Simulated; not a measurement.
A relaxation computed with an electronic-structure code, from input to last step.

```yaml
crystal:
  lattice:
    - [-3.0907099693, 3.0907099693, 2.4124780066]
    - [3.0907099693, -3.0907099693, 2.4124780066]
    - [3.0907099693, 3.0907099693, -2.4124780066]
  atoms:
    - { symbol: Ta, position: [0.1587898519, 0.6587898519, 0.8175797039] }
    - { symbol: Ta, position: [0.6587898519, 0.8412101481, 0.5] }
    - { symbol: Ta, position: [0.8412101481, 0.3412101481, 0.1824202961] }
    - { symbol: Ta, position: [0.3412101481, 0.1587898519, 0.5] }
    - { symbol: Ni, position: [0.75, 0.75, 0.0] }
    - { symbol: Ni, position: [0.25, 0.25, 0.0] }
basis:
  ecutwfc: 420
kpoints:
  mp_grid: { grid: [10, 10, 10] }
hamiltonian:
  xc: pbesol
scf:
  occupations: { method: gaussian, width: 0.1 }
output:
  forces: true
  stress: true
  eigenvalues: true
relax:
  adjacent_minimum: "off"
  f_tol: 0.008
  max_steps: 50
  cell: { stress_tol: 0.08, p_target: -1.0 }
```

```bash
dft run input.yaml --threads 1 --pin off --max-ram 2560MiB --backend cpu --events-out ev --progress --plain --runs-dir out
```

Computed with DFT PBEsol, scalar-relativistic, plane waves, PAW.

Of 4 frames 3 are shown, positions in Å and forces in eV/Å; the SCF threshold varies from step to step. Steps run on the plane waves of an earlier cell, with a Pulay correction in the pressure. The basis is chosen afresh for the last frame, the zero of the energies, and at times for earlier ones too; energy and pressure can step there, also at an unchanged geometry. Where two frames share a geometry here, they differ by under 2 meV/atom and 0.3 GPa. The relaxation lowers the enthalpy F + PV at the target pressure, so the free energy itself can rise. The mark taken_back stands on steps that the optimiser undid.

```xyz
6
Lattice="-3.0907 3.0907 2.4125 3.0907 -3.0907 2.4125 3.0907 3.0907 -2.4125" Properties=species:S:1:pos:R:3:forces:R:3 pbc="T T T" step=1 free_energy_over_end_meV_per_atom=0.83 pressure_GPa=-2.24
Ta    4.0723    0.9815    0.0000    0.0087    0.0087    0.0000
Ta    2.1092    0.9815    2.4125   -0.0087    0.0087    0.0000
Ta   -0.9815    2.1092    2.4125   -0.0087   -0.0087    0.0000
Ta    0.9815    2.1092    0.0000    0.0087   -0.0087    0.0000
Ni    0.0000    0.0000    3.6187    0.0000    0.0000    0.0000
Ni    0.0000    0.0000    1.2062    0.0000    0.0000    0.0000
6
Lattice="-3.0775 3.0775 2.4055 3.0775 -3.0775 2.4055 3.0775 3.0775 -2.4055" Properties=species:S:1:pos:R:3:forces:R:3 pbc="T T T" step=2 free_energy_over_end_meV_per_atom=-0.19 pressure_GPa=0.39 taken_back
Ta    4.0530    0.9755    0.0000    0.0405    0.0405    0.0000
Ta    2.1020    0.9755    2.4055   -0.0405    0.0405    0.0000
Ta   -0.9755    2.1020    2.4055   -0.0405   -0.0405    0.0000
Ta    0.9755    2.1020    0.0000    0.0405   -0.0405    0.0000
Ni    0.0000    0.0000    3.6082    0.0000    0.0000    0.0000
Ni    0.0000    0.0000    1.2027    0.0000    0.0000    0.0000
6
Lattice="-3.0848 3.0848 2.4087 3.0848 -3.0848 2.4087 3.0848 3.0848 -2.4087" Properties=species:S:1:pos:R:3:forces:R:3 pbc="T T T" step=4 free_energy_over_end_meV_per_atom=0.00 pressure_GPa=-1.02
Ta    4.0648    0.9799    0.0000   -0.0008   -0.0008    0.0000
Ta    2.1049    0.9799    2.4087    0.0008   -0.0008    0.0000
Ta   -0.9799    2.1049    2.4087    0.0008    0.0008    0.0000
Ta    0.9799    2.1049    0.0000   -0.0008    0.0008    0.0000
Ni    0.0000    0.0000    3.6131    0.0000    0.0000    0.0000
Ni    0.0000    0.0000    1.2044    0.0000    0.0000    0.0000
```

Time: 120 s on 1 thread of Arm Neoverse V2 (shared host), peak memory 0.62 GiB.

Spin–orbit coupling is left out, which can shift energies with elements as heavy as these. Spin polarisation was left out, and a magnetic state may lie lower.